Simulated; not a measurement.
A plane-wave DFT run (scalar-relativistic PAW potentials unless the input names others): input and command.

```yaml
crystal:
  lattice:
    - [3.7717024303, 0.0, 0.0]
    - [-1.8858512152, 3.2663901202, 0.0]
    - [0.0, 0.0, 4.436080246]
  atoms:
    - { symbol: Pt, position: [0.0, 0.0, 0.0] }
    - { symbol: Se, position: [0.3333333333, 0.6666666667, 0.2655437501] }
    - { symbol: Se, position: [0.6666666667, 0.3333333333, 0.7344562499] }
basis:
  ecutwfc: 420
kpoints:
  mp_grids: { grid: [12, 12, 10] }
hamiltonian:
  xc: pbe
  dispersion: d3bj
scf:
  occupations: { method: gaussian, width: 0.15 }
  max_iter: 50
output:
  forces: true
  eigenvalues: true
  stress: true
```

```bash
dft run input.yaml --threads 2 --pin off --max-ram 5120MiB --backend cpu --events-out ev --progress --plain --runs-dir out
```

What is wrong with this input?

The program refuses it, because of a misspelt key (the key kpoints.mp_grid typed as mp_grids). With the key spelt rightly it is accepted.

Abridged log:
```
Error: YAML parse error: error: line 13 column 3: unknown field `mp_grids`, expected one of mp_grid, list, band_path, initial_grid, further_shifts
  --> <input>:13:3
   |
11 |   ecutwfc: 420
12 | kpoints:
13 |   mp_grids: { grid: [12, 12, 10] }
   |   ^ unknown field `mp_grids`, expected one of mp_grid, list, band_path, initial_grid, further_shifts
14 | hamiltonian:
15 |   xc: pbe
   |
```